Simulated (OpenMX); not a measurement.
Crystal: SiO2.

```xyz
12
Lattice="8.2771 0.0000 0.0000 0.0000 4.4043 2.4810 0.0000 -4.4043 2.4810" Properties=species:S:1:pos:R:3 pbc="T T T"
Si    0.5187    1.4465    2.4589
Si    4.6573   -1.4465    2.4589
Si    3.6198    1.4465    2.4589
Si    7.7583   -1.4465    2.4589
O     7.9185    1.9088    3.7283
O     4.1385    0.0000    1.9679
O     0.3586   -1.9088    3.7283
O     6.2078   -1.3758    2.8908
O     3.7800   -1.9088    3.7283
O     2.0693    1.3758    2.8908
O     4.4971    1.9088    3.7283
O     0.0000    0.0000    1.9679
```

The cell comes from a database or a generator and needn't be the stable form of this composition.

Base run:

```yaml
Program: OpenMX 3.8.5
Functional: LDA
Potentials_or_basis: OpenMX 2013 LDA set, Si7.0-s2p2d1, O6.0-s2p2d1, grid cutoff 400 Ry
k_mesh: 5 × 7 × 7
Occupations: fermi-dirac, width 0.05 eV
Spin: no spin polarisation
```

Its results: band gap on the k mesh 6.20 eV, direct; pressure 2.1 GPa; largest force 0.400 eV/Å.

**Question.** The run is repeated on the same cell with these changes: functional from LDA to PBE; potentials or basis from OpenMX 2013 LDA set, Si7.0-s2p2d1, O6.0-s2p2d1, grid cutoff 400 Ry to OpenMX 2013 PBE set, Si7.0-s2p2d1, O6.0-s2p2d1, grid cutoff 400 Ry. What comes out?

**Answer.** Band gap on the k mesh 6.34 eV, direct; pressure 8.2 GPa; largest force 0.754 eV/Å.

Caveats: the basis of atomic orbitals isn't converged, which shifts pressures, moduli and gaps.

Wall time of the runs with 12 atoms in the input: LDA band structure, 5 min on one thread of Arm Neoverse V2; PBE band structure, 6.6 min on one thread of Arm Neoverse V1. Launch command: `openmx SiO2.dat -nt 1 > SiO2.std`. The times give a sense of scale, and aren't a controlled comparison. The hosts were shared with other jobs, which can slow a run.
